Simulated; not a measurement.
The cell is a 6-atom cell of NaSnN from a published structure; cell and atoms were relaxed with r2SCAN. Space group P6_3mc (No. 186), hexagonal; a = 3.331 Å, c = 10.881 Å in the conventional setting, 17.43 Å³ an atom. Na has 3 N at 2.49 Å; Sn has 3 N at 2.20 Å; N has 3 Sn at 2.20 Å and 3 Na at 2.49 Å.

```cif
data_structure
_symmetry_space_group_name_H-M 'P6_3mc'
_symmetry_Int_Tables_number 186
_cell_length_a 3.3314
_cell_length_b 3.3314
_cell_length_c 10.8812
_cell_angle_alpha 90.000
_cell_angle_beta 90.000
_cell_angle_gamma 120.000
_cell_volume 104.58
loop_
_atom_site_label
_atom_site_type_symbol
_atom_site_symmetry_multiplicity
_atom_site_Wyckoff_symbol
_atom_site_fract_x
_atom_site_fract_y
_atom_site_fract_z
_atom_site_occupancy
Na1 Na 2 b 0.33333 0.66667 0.24445 1
Sn1 Sn 2 a 0.00000 0.00000 0.00113 1
N1 N 2 b 0.66667 0.33333 0.09906 1
```

3 runs of a plane-wave code on this cell differ in the functional (and in the settings that go with it). Levels are in eV from each run's valence top; v1 is the last filled band, c1 the first empty one.

Run A, mean stress -2.1 GPa (compression positive):
```
point     v2     v1    c1    c2
    Γ  -1.10  -0.46  2.67  4.35
    M  -0.84  -0.63  2.88  3.51
    K  -0.51   0.00  3.97  3.97
    A  -1.11  -1.11  3.63  3.63
```

Run B, mean stress 0.0 GPa (compression positive):
```
point     v2     v1    c1    c2
    Γ  -0.84  -0.27  1.47  2.94
    M  -0.73  -0.55  1.74  2.32
    K  -0.45  -0.01  2.76  2.76
    A  -0.85  -0.85  2.33  2.33
```

Run C, mean stress -2.9 GPa (compression positive):
```
point     v2     v1    c1    c2
    Γ  -0.84  -0.33  1.01  2.42
    M  -0.77  -0.59  1.41  2.01
    K  -0.50  -0.05  2.45  2.45
    A  -0.84  -0.84  1.87  1.87
```

Task: Match the runs to LDA, r2SCAN, r2SCAN0.

Result: A is r2SCAN0, B is r2SCAN, C is LDA. In order of the gap: LDA 1.01, r2SCAN 1.47, r2SCAN0 2.67 eV. The stress vanishes for r2SCAN, which relaxed the cell.

Computed at 0 K without zero-point motion; spin polarisation is off.

No spin-orbit coupling is included; it can move band edges with weight on the heavy atoms by tenths of an eV.

The stress of a hybrid is loosely converged in these runs.

The meshes of the hybrids are coarse, so their gaps aren't converged to the digits shown.

Cost: 5 of the runs behind this (inputs of 6 atoms) took 7.8 to 78 s of wall time each (median 16 s), on 2 threads (processor not recorded). Of these: LDA single point, 7.8 s; r2SCAN single point, 16 s; r2SCAN relaxation, 78 s. Launch command: `dft run input.yaml --threads 2 --pin off --max-ram 29491MiB --backend cpu --events-out ev --progress --plain --runs-dir out`. The times give a sense of scale, and aren't a controlled comparison. The program was a development build.
